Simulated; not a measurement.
# Cs2LiInCl6: relaxation and properties, part 2 of 3

This session takes Cs2LiInCl6 and sets out to relax cell and atoms, compute bands, density of states and charges, get the carriers' masses and compare with the cell as listed.

DFT PBE, scalar-relativistic, plane waves, PAW. Earlier steps stand in the parts before.

### Step 4. Electronic structure at the relaxed geometry

input.yaml reads:

```yaml
crystal:
  lattice:
    - [0.0, 5.246774, 5.246774]
    - [5.246774, 0.0, 5.246774]
    - [5.246774, 5.246774, 0.0]
  atoms:
    - { symbol: Cs, position: [0.75, 0.75, 0.75] }
    - { symbol: Cs, position: [0.25, 0.25, 0.25] }
    - { symbol: Li, position: [0.5, 0.5, 0.5] }
    - { symbol: In, position: [0.0, 0.0, 0.0] }
    - { symbol: Cl, position: [0.755606, 0.244394, 0.244394] }
    - { symbol: Cl, position: [0.244394, 0.244394, 0.755606] }
    - { symbol: Cl, position: [0.244394, 0.755606, 0.755606] }
    - { symbol: Cl, position: [0.244394, 0.755606, 0.244394] }
    - { symbol: Cl, position: [0.755606, 0.244394, 0.755606] }
    - { symbol: Cl, position: [0.755606, 0.755606, 0.244394] }
basis:
  ecutwfc: 420
kpoints:
  mp_grid: { grid: [4, 4, 4] }
  band_path:
    path:
      - [[0.0, 0.0, 0.0], [0.5, 0.0, 0.5], [0.625, 0.25, 0.625]]
      - [[0.375, 0.375, 0.75], [0.0, 0.0, 0.0], [0.5, 0.5, 0.5], [0.5, 0.25, 0.75], [0.5, 0.0, 0.5]]
    npoints: 14
hamiltonian:
  xc: pbe
scf:
  occupations: { method: gaussian, width: 0.02 }
  n_extra_bands: 25
output:
  forces: true
  stress: true
  eigenvalues: true
  populations: true
  dos: { projected: true, de: 0.02, nscf_kmesh: { grid: [6, 6, 6] } }
  bader: true
  write_density: true
  write_potential: true
  elf: true
  volumetric_format: npy
```

On the command line:

```
dft run input.yaml --threads 2 --pin off --max-ram 5120MiB --backend cpu --events-out ev --progress --plain --runs-dir out
```

What it wrote:

```text
Warning: RAYON_NUM_THREADS=2 ignored (pool sized by the plan → 2); use --threads N
scf.n_extra_bands = 25 over 38 filled bands (N_el = 76.0): the run solves 63 bands
Engine: dft, x86_64-unknown-linux-gnu
Pseudopotentials: kind: paw
Pseudopotential: Cs, paw, valence charge 9, recommended cutoff 420 eV (normal), Cs.paw
Pseudopotential: Li, paw, valence charge 3, recommended cutoff 420 eV (normal), Li.paw
Pseudopotential: In, paw, valence charge 13, recommended cutoff 420 eV (normal), In.paw
Pseudopotential: Cl, paw, valence charge 7, recommended cutoff 420 eV (normal), Cl.paw
Functional definition: PBE
  parameter kappa = 0.804
  parameter beta = 0.06672455060314922
  exchange = pbe_x(kappa = kappa, mu = beta*pi^2/3)
  correlation = pbe_c(beta = beta)
Crystal: 10 atoms, lattice volume = 288.873 Å³
Basis set: ecut = 420 eV, 5673 PW (Γ), exchange–correlation on 100×100×100 points (8 copies of the dense FFT grid, shifted against one another)
Bands: 63, of which v1, the nominal top of the filled ones, is band 38 counted from 1 (37 counted from 0)
Symmetry: 48 space group operations
Space group: Fm-3m (ITA 225), of the structure as read, at distance tolerance 6.6e-5 Å
k-points: 8 of 64
Non-local potential: Cs, projectors of the file, l = 0: 3, l = 1: 2, l = 2: 2, l = 3: 2
Non-local potential: Li, projectors of the file, l = 0: 3, l = 1: 2, l = 2: 1
Non-local potential: In, projectors of the file, l = 0: 2, l = 1: 2, l = 2: 2, l = 3: 2
Non-local potential: Cl, projectors of the file, l = 0: 2, l = 1: 2, l = 2: 2
PAW form: soft (Blöchl's): semilocal exchange-correlation on the pseudo side does not see the compensation charge
PAW one-centre angular grid: Cs, 194 points (default); XC on 64 Gauss nodes
PAW one-centre angular grid: Li, 110 points (default); XC on 64 Gauss nodes
PAW one-centre angular grid: In, 590 points (default); XC on 64 Gauss nodes
PAW one-centre angular grid: Cl, 110 points (default); XC on 64 Gauss nodes
Initial density: superposition of atomic densities (neutral atoms: chi_scale 0, normalization atom), corrected by the library's trained network
Initial wavefunctions: pseudopotential atomic-orbital guess
Functional: x = pbe(κ = 0.804, μ = 0.2195149727645171), c = pbe(β = 0.06672455060314922)
SCF iter   1: F=—  HF=-23637.611877 eV  |F-HF|=—  |Δ(HF+E_count)|=         —  Δρ=3.48e-4  dr2=2.11e-4  ethr=1.77e-3  ⟨swp⟩=7.4  Hψ=2626  notcnv=0  defer=70
preconditioner: auto → Resta (q_TF=auto, 2.184 Å⁻¹)  ε∞=2.5  [insulator: Δε(μ)=2.743 eV  Ē_g=15.141 eV  σ=0.020 eV  W_gap=1.00  n_scr=58 (ndim 8)  ℏωp=18.8 eV  f_vac=0.023  D(μ)=0.00/eV (n_scr^D=0)  ε∞_Penn≈2.5]
SCF iter   2: F=—  HF=-23637.610000 eV  |F-HF|=—  |Δ(HF+E_count)|=   1.88e-3  Δρ=2.49e-4  dr2=1.47e-4  ethr=2.78e-7  ⟨swp⟩=3.1  Hψ=1169  notcnv=0  defer=132
SCF iter   3: F=—  HF=-23637.609987 eV  |F-HF|=—  |Δ(HF+E_count)|=   1.29e-5  Δρ=8.65e-5  dr2=1.80e-5  ethr=1.93e-7  ⟨swp⟩=2.0  Hψ=613  notcnv=0  defer=132
SCF iter   4: F=—  HF=-23637.609948 eV  |F-HF|=—  |Δ(HF+E_count)|=   3.92e-5  Δρ=1.89e-5  dr2=1.10e-6  ethr=2.37e-8  ⟨swp⟩=2.6  Hψ=624  notcnv=0  defer=132
SCF iter   5: F=—  HF=-23637.609949 eV  |F-HF|=—  |Δ(HF+E_count)|=   1.33e-6  Δρ=8.41e-6  dr2=1.66e-7  ethr=1.45e-9  ⟨swp⟩=2.0  Hψ=542  notcnv=0  defer=132
SCF iter   6: F=-23637.609949 eV  HF=-23637.609949 eV  |F-HF|=6.66e-10  |Δ(HF+E_count)|=   1.71e-8  Δρ=7.52e-7  dr2=1.81e-9  ethr=1.32e-10  ⟨swp⟩=17.4  Hψ=4040  notcnv=0
SCF 1 converged in 6 iterations: F = -23637.609949 eV  dr2 = 1.81e-9
NSCF: frozen V_eff on 86 k-points
NSCF: frozen V_eff on 16 k-points
SCF converged after 6 iterations
Free energy (F): -23637.609949 eV
Harris-Foulkes:  -23637.609949 eV  (|F-HF|=6.66e-10)
Internal energy: -23637.609949 eV  (E = F + TS)
E sigma→0 (E₀):  -23637.609949 eV
Fermi energy:    3.640288 eV
--- Per-component energies (eV) ---
  E_band       = -385.613697
  E_kinetic    = 1516.948492
  E_local      = -3786.114284  (includes V_loc(G=0)·N_el)
  E_nonlocal   = 567.868372
  E_hartree    = 1380.000293
  E_xc         = -1217.205219
  E_vxc        = -1098.117609  (∫ρ·V_xc dr)
  E_paw        = -18270.027967  (= ΣΔE_a)
  E_vpaw       = -346.199944  (= ΣTr[D̂ρ^β])
  E_aug_tail   = 0.000575  (compensation charges beyond the density's cutoff)
  E_ewald      = -3829.080211
  E_smearing   = -0.000000  (= −TS)
  E_closure    = 0.000000  (closes the sum)
  Σ components = -23637.609949   (vs F -23637.609949, Δ=0.00e0)
--- Forces (eV/Å), atoms counted from 1 ---
  atom   1  Cs     0.00000000    -0.00000000     0.00000000
  atom   2  Cs    -0.00000000    -0.00000000     0.00000000
  atom   3  Li     0.00000000    -0.00000000    -0.00000000
  atom   4  In    -0.00000000     0.00000000    -0.00000000
  atom   5  Cl     0.00037091     0.00000000     0.00000000
  atom   6  Cl     0.00000000     0.00000000     0.00037091
  atom   7  Cl    -0.00037091    -0.00000000     0.00000000
  atom   8  Cl    -0.00000000     0.00037091    -0.00000000
  atom   9  Cl     0.00000000    -0.00037091    -0.00000000
  atom  10  Cl     0.00000000     0.00000000    -0.00037091
  max |Σ_I F_I| component: 5.49e-18 eV/Å
--- Stress (GPa, compression-positive) ---
       -0.007673       0.000000      -0.000000
       -0.000000      -0.007673      -0.000000
        0.000000      -0.000000      -0.007673
  P = ⅓ Tr σ = -0.0077 GPa (-0.077 kbar)
--- Band table (eV; the first three rows and the last of 8) ---
  k-point 0: bands = ["-42.2249", "-16.4575", "-16.4390", "-11.3308", "-11.3308", "-11.0329", "-10.5804", "-10.5804", "-10.5804", "-10.5551", "-10.5551", "-10.5551", "-9.6326", "-9.6326", "-3.4735", "-3.4735", "-3.4735", "-3.3461", "-3.3461", "-3.3461", "-2.4940", "-0.2224", "-0.2224", "-0.2224", "1.0372", "1.0372", "1.0372", "1.6729", "1.6729", "1.6729", "1.7395", "1.7395", "1.9706", "1.9706", "1.9706", "2.2661", "2.2661", "2.2661", "5.0143", "8.3911", "8.3911", "8.3911", "8.4536", "8.7920", "8.7920", "9.8337", "9.8337", "9.8337", "10.1447", "10.9311", "10.9311", "10.9311", "11.8322", "11.8322", "12.4258", "13.3423", "13.3423", "13.3423", "13.9855", "13.9855", "13.9855", "14.0011", "14.0011"]
  k-point 1: bands = ["-42.2249", "-16.4542", "-16.4411", "-11.3409", "-11.3409", "-10.9965", "-10.6148", "-10.5803", "-10.5803", "-10.5801", "-10.5252", "-10.5252", "-9.6597", "-9.6597", "-3.4333", "-3.4333", "-3.3803", "-3.3398", "-3.3398", "-3.2892", "-2.3563", "-0.4100", "-0.0512", "-0.0512", "0.9163", "1.0700", "1.0700", "1.4886", "1.4886", "1.5366", "1.5366", "1.5476", "1.7478", "1.9563", "1.9563", "2.1404", "2.1404", "2.1755", "5.4101", "8.4613", "8.9713", "8.9883", "8.9883", "9.1832", "9.1832", "10.1549", "10.1936", "10.1936", "10.3939", "10.9657", "11.0353", "11.0353", "11.6093", "11.6093", "12.3374", "12.5756", "13.0734", "13.0734", "13.4466", "13.5126", "13.5126", "13.6474", "13.6474"]
  k-point 2: bands = ["-42.2249", "-16.4471", "-16.4470", "-11.3505", "-11.3505", "-10.9443", "-10.6898", "-10.5803", "-10.5803", "-10.5800", "-10.4941", "-10.4941", "-9.6884", "-9.6884", "-3.3636", "-3.3636", "-3.3628", "-3.3628", "-3.2583", "-3.2537", "-2.1950", "-0.6043", "0.2181", "0.2181", "0.8608", "1.0260", "1.0260", "1.0926", "1.2621", "1.2621", "1.3313", "1.3313", "1.8913", "1.9316", "1.9316", "2.0165", "2.0685", "2.0685", "5.7875", "8.4959", "9.6678", "9.7739", "9.7739", "9.8362", "9.8362", "9.9374", "10.4803", "10.4803", "10.8799", "10.8799", "11.2534", "11.4954", "11.4954", "11.7002", "11.9441", "11.9602", "12.3086", "12.3086", "12.8309", "13.0227", "13.5977", "13.5977", "13.6162"]
  k-point 7: bands = ["-42.2249", "-16.4466", "-16.4466", "-11.3744", "-11.3437", "-10.9126", "-10.5802", "-10.5801", "-10.5801", "-10.5700", "-10.5634", "-10.5634", "-9.7295", "-9.6676", "-3.3233", "-3.3233", "-3.3176", "-3.3137", "-3.2637", "-3.2608", "-2.0643", "-0.2215", "-0.0773", "-0.0773", "0.7831", "0.7831", "1.0733", "1.1558", "1.3470", "1.4503", "1.4503", "1.5738", "1.5738", "1.6031", "1.7417", "1.7970", "2.0231", "2.0231", "6.1809", "9.4912", "9.7964", "9.7964", "10.3438", "10.3438", "10.4438", "10.4438", "10.5431", "10.6091", "10.8103", "11.0388", "11.3430", "11.4094", "11.4094", "11.6106", "11.6106", "11.7463", "12.0638", "12.0638", "12.2482", "12.2592", "12.9895", "12.9937", "13.6459"]
--- Löwdin populations: 10 sites ---
  site symbol       q [e]
     0     Cs      8.1885
     1     Cs      8.1885
     2     Li      2.3120
     3     In     12.2574
     4     Cl      7.4637
     5     Cl      7.4637
     6     Cl      7.4637
     7     Cl      7.4637
     8     Cl      7.4637
     9     Cl      7.4637
  spilling = 0.003572 (of n_electrons = 76.000000)
--- Bader charges: 10 sites ---
  site symbol  charge [e]  shift [e]
     0     Cs      0.8696     0.0000
     1     Cs      0.8696     0.0000
     2     Li      0.9182     0.0003
     3     In      1.6294     0.0028
     4     Cl     -0.7145     0.0004
     5     Cl     -0.7145     0.0004
     6     Cl     -0.7145     0.0004
     7     Cl     -0.7145     0.0004
     8     Cl     -0.7145     0.0004
     9     Cl     -0.7145     0.0004
  estimated error of the sums over rays = 4.5e-4 e
```

It took 97 s on 2 threads of AMD EPYC (Zen 3), shared host; peak memory 1.1 GiB.

By site:

| atom | Löwdin electrons | Bader charge (e) | Bader volume (Å³) |
| --- | --- | --- | --- |
| Cs1 | 8.19 | +0.87 | 37.4 |
| Cs2 | 8.19 | +0.87 | 37.4 |
| Li3 | 2.31 | +0.92 | 4.3 |
| In4 | 12.26 | +1.63 | 14.5 |
| Cl5 | 7.46 | -0.71 | 32.5 |
| Cl6 | 7.46 | -0.71 | 32.5 |
| Cl7 | 7.46 | -0.71 | 32.5 |
| Cl8 | 7.46 | -0.71 | 32.5 |
| Cl9 | 7.46 | -0.71 | 32.5 |
| Cl10 | 7.46 | -0.71 | 32.5 |

The Löwdin counts miss 0.27 of the 76 electrons, which the atomic orbitals do not span, so they are no charges.

bands.tsv at the labelled points (eV, zero at the valence-band top; the bands nearest the gap):

| point | band 35 | band 36 | band 37 | band 38 | band 39 | band 40 | band 41 | band 42 |
| --- | --- | --- | --- | --- | --- | --- | --- | --- |
| Γ | -0.30 | 0.00 | 0.00 | 0.00 | 2.75 | 6.12 | 6.12 | 6.12 |
| X | -0.54 | -0.53 | -0.53 | -0.02 | 3.95 | 7.21 | 7.21 | 7.47 |
| U | -0.50 | -0.46 | -0.44 | -0.11 | 3.88 | 6.97 | 7.56 | 7.70 |
| K | -0.50 | -0.46 | -0.44 | -0.11 | 3.88 | 6.97 | 7.56 | 7.70 |
| Γ | -0.30 | 0.00 | 0.00 | 0.00 | 2.75 | 6.12 | 6.12 | 6.12 |
| L | -0.33 | -0.25 | -0.20 | -0.20 | 3.52 | 6.23 | 7.40 | 7.51 |
| W | -0.52 | -0.47 | -0.24 | -0.24 | 3.92 | 7.22 | 7.53 | 7.53 |
| X | -0.54 | -0.53 | -0.53 | -0.02 | 3.95 | 7.21 | 7.21 | 7.47 |

Highest filled and lowest empty level along the path:

```
distance (1/Å)  highest filled (eV)  lowest empty (eV)
          0.00                 0.00               2.75
          0.17                 0.00               2.96
          0.34                -0.01               3.44
          0.51                -0.02               3.88
          0.63                -0.02               3.95
          0.69                -0.04               3.94
          0.75                -0.07               3.92
          0.81                -0.11               3.88
          0.95                -0.18               3.72
          1.13                -0.11               3.31
          1.31                -0.02               2.88
          1.48                 0.00               2.76
          1.63                -0.05               2.98
          1.78                -0.14               3.31
          1.93                -0.20               3.51
          2.05                -0.20               3.56
          2.18                -0.21               3.72
          2.30                -0.23               3.87
          2.41                -0.21               3.92
          2.49                -0.11               3.92
          2.58                -0.05               3.94
          2.67                -0.02               3.95
```

States per cell in windows of 1 eV, from dos.tsv and pdos.tsv (zero at the valence-band top):

| from | to | total | Cs 5p | In 5p | Cl 3p |
| --- | --- | --- | --- | --- | --- |
| -5 | -4 | 2.00 | 0.00 | 0.00 | 1.16 |
| -4 | -3 | 0.00 | 0.00 | 0.00 | 0.00 |
| -3 | -2 | 5.98 | 0.06 | 0.72 | 4.96 |
| -2 | -1 | 8.19 | 0.16 | 0.03 | 7.62 |
| -1 | 0 | 19.69 | 0.13 | 0.04 | 19.27 |
| 0 | 1 | 0.14 | 0.00 | 0.00 | 0.14 |
| 1 | 2 | 0.00 | 0.00 | 0.00 | 0.00 |
| 2 | 3 | 0.05 | 0.00 | 0.00 | 0.01 |
| 3 | 4 | 1.95 | 0.00 | 0.00 | 0.73 |
| 4 | 5 | 0.00 | 0.00 | 0.00 | 0.00 |
| 5 | 6 | 0.00 | 0.00 | 0.00 | 0.00 |
| 6 | 7 | 3.31 | 0.01 | 1.21 | 0.21 |
| 7 | 8 | 9.53 | 0.02 | 1.71 | 0.49 |

A further 40 or so states lie below the table's range.

The maps below are laid out on this run's own conventional cell (a, b, c = 10.494, 10.494, 10.494 Å).

Density in a lattice plane of the grid's cell (edges 10.49 and 10.49 Å, at 0.000 of the third edge), which holds Li and In and Cl.

Ten even steps from ' ' (0.00 e/Å³) to '@' (13.23 e/Å³):
```
--..      ....                      ....      ..
                                                
                                                
....                    ..                    ..
  ..                  ..  ..                  ..
..                    ......                    
                                                
                                                
            ....      ..--..      ....          
##..      ..  ..      ==@@==      ..  ..      ..
            ....      ..--..      ....          
                                                
                                                
..                    ......                    
  ..                  ..  ..                  ..
....                    ..                    ..
                                                
                                                
--..      ....                      ....      ..
@@==      ..  ..      ..##..      ..  ..      ==
```
Columns run along the first of these edges and rows up along the second, over one cell in 24 and 20 even steps from the bottom left corner. Atoms in the plane (fractional): Li at (0.00, 0.50), Li at (0.50, 0.00), In at (0.00, 0.00), In at (0.50, 0.50), Cl at (0.24, 0.00), Cl at (0.74, 0.50), Cl at (0.00, 0.24), Cl at (0.50, 0.74), Cl at (0.26, 0.50), Cl at (0.76, 0.00), Cl at (0.00, 0.76), Cl at (0.50, 0.26).

ELF in the same plane.

Ten even steps from ' ' (0.00) to '@' (1.00):
```
  ....--%%%%%%%%%%==  ..++..  ==%%%%%%%%%%--....
........==##%%##==    ......    ==##%%##==......
####==    ::==::    ==######==    ::==::    ==##
**%%%%++          ++%%%%%%%%%%++          ++%%%%
::##%%##..      ..##%%##::##%%##..      ..##%%##
%%%%%%++          ++%%%%**%%%%++          ++%%%%
####==    ::==::    ==######==    ::==::    ==##
....    ==##%%##==..............==##%%##==    ..
++..  ==%%%%%%%%%%--....  ....--%%%%%%%%%%==  ..
@@%%  ++%%##::++%%==::      ::==%%++::##%%++  %%
++..  ==%%%%%%%%%%--....  ....--%%%%%%%%%%==  ..
....    ==##%%##==..............==##%%##==    ..
####==    ::==::    ==######==    ::==::    ==##
%%%%%%++          ++%%%%**%%%%++          ++%%%%
::##%%##..      ..##%%##::##%%##..      ..##%%##
**%%%%++          ++%%%%%%%%%%++          ++%%%%
####==    ::==::    ==######==    ::==::    ==##
........==##%%##==    ......    ==##%%##==......
  ....--%%%%%%%%%%==  ..++..  ==%%%%%%%%%%--....
    ::==%%++::##%%++  %%@@%%  ++%%##::++%%==::  
```
Columns run along the first of these edges and rows up along the second, over one cell in 24 and 20 even steps from the bottom left corner. Atoms in the plane (fractional): Li at (0.00, 0.50), Li at (0.50, 0.00), In at (0.00, 0.00), In at (0.50, 0.50), Cl at (0.24, 0.00), Cl at (0.74, 0.50), Cl at (0.00, 0.24), Cl at (0.50, 0.74), Cl at (0.26, 0.50), Cl at (0.76, 0.00), Cl at (0.00, 0.76), Cl at (0.50, 0.26).

Both are smooth fields of the valence electrons: close to the nuclei they are not physical.

Outside the cores ELF peaks at 0.89 in the shell around Cl, 0.8 Å from Cl.

### Step 5. A further run, with the input changed

input.yaml, as its differences from that of step 4:

```diff
@@ -20,22 +20,11 @@
   mp_grid: { grid: [4, 4, 4] }
-  band_path:
-    path:
-      - [[0.0, 0.0, 0.0], [0.5, 0.0, 0.5], [0.625, 0.25, 0.625]]
-      - [[0.375, 0.375, 0.75], [0.0, 0.0, 0.0], [0.5, 0.5, 0.5], [0.5, 0.25, 0.75], [0.5, 0.0, 0.5]]
-    npoints: 14
 hamiltonian:
   xc: pbe
+  hubbard: { sites: [{ species: Cs, l: f, u_eff: 30.0 }] }
 scf:
   occupations: { method: gaussian, width: 0.02 }
-  n_extra_bands: 25
+  max_iter: 100
 output:
   forces: true
+  eigenvalues: true
   stress: true
-  eigenvalues: true
-  populations: true
-  dos: { projected: true, de: 0.02, nscf_kmesh: { grid: [6, 6, 6] } }
-  bader: true
-  write_density: true
-  write_potential: true
-  elf: true
-  volumetric_format: npy
```

On the command line:

```
dft run input.yaml --threads 2 --pin off --max-ram 5120MiB --backend cpu --events-out ev --progress --plain --runs-dir out
```

What it wrote:

```text
Error: inconsistent input (hamiltonian.hubbard.sites[].l, hamiltonian.hubbard.sites[].shell): the file of Cs doesn't list 4f, and it can't be added: PBE doesn't bind the shell 4f of the free atom, whose level lies at +0.78 eV. Type an atom or ion with it (hamiltonian.pseudopotentials.projection_atoms), take another file or name another shell
```

Wall time 0.48 s (2 threads of AMD EPYC (Zen 3), shared host); peak memory 0.096 GiB.

### Step 6. Why it ended so

The program refused the input before any cycle. It says: «inconsistent input (hamiltonian.hubbard.sites[].l, hamiltonian.hubbard.sites[].shell): the file of Cs doesn't list 4f, and it can't be added: PBE doesn't bind the shell 4f of the free atom, whose level lies at +0.78 eV ...»

Look at the input: hamiltonian.hubbard.sites is [{species: Cs, l: f, u_eff: 30.0}]. There is no such shell to put a U on.

Remedy: delete hamiltonian.hubbard.sites.

### Step 7. Seeking the band edges over the whole zone

input.yaml, as its differences from that of step 4:

```diff
@@ -20,7 +20,3 @@
   mp_grid: { grid: [4, 4, 4] }
-  band_path:
-    path:
-      - [[0.0, 0.0, 0.0], [0.5, 0.0, 0.5], [0.625, 0.25, 0.625]]
-      - [[0.375, 0.375, 0.75], [0.0, 0.0, 0.0], [0.5, 0.5, 0.5], [0.5, 0.25, 0.75], [0.5, 0.0, 0.5]]
-    npoints: 14
+  band_path: { path: [VBM, CBM], npoints: 2 }
 hamiltonian:
@@ -29,13 +25,11 @@
   occupations: { method: gaussian, width: 0.02 }
-  n_extra_bands: 25
 output:
-  forces: true
-  stress: true
+  forces: false
+  stress: false
   eigenvalues: true
-  populations: true
-  dos: { projected: true, de: 0.02, nscf_kmesh: { grid: [6, 6, 6] } }
-  bader: true
-  write_density: true
-  write_potential: true
-  elf: true
-  volumetric_format: npy
+checkpoint:
+  read: start.run
+  write: ck
+  compress: false
+  write_wavefunctions: false
+  write_every: 100000
```

On the command line:

```
dft run input.yaml --threads 2 --pin off --max-ram 5120MiB --backend cpu --events-out ev --progress --plain --runs-dir out
```

What it wrote, cut to the lines that bear on the results:

```text
[...]
SCF converged after 2 iterations
Free energy (F): -23637.610002 eV
[...]
E sigma→0 (E₀):  -23637.610002 eV
Fermi energy:    3.640236 eV
[...]
--- Band table (eV; the first three rows and the last of 8) ---
[...]
```

Wall time 25 s (2 threads of AMD EPYC (Zen 3), shared host); peak memory 0.6 GiB.

start.run is the saved state of the run that this one goes on from.

[end of part 2 of 3]
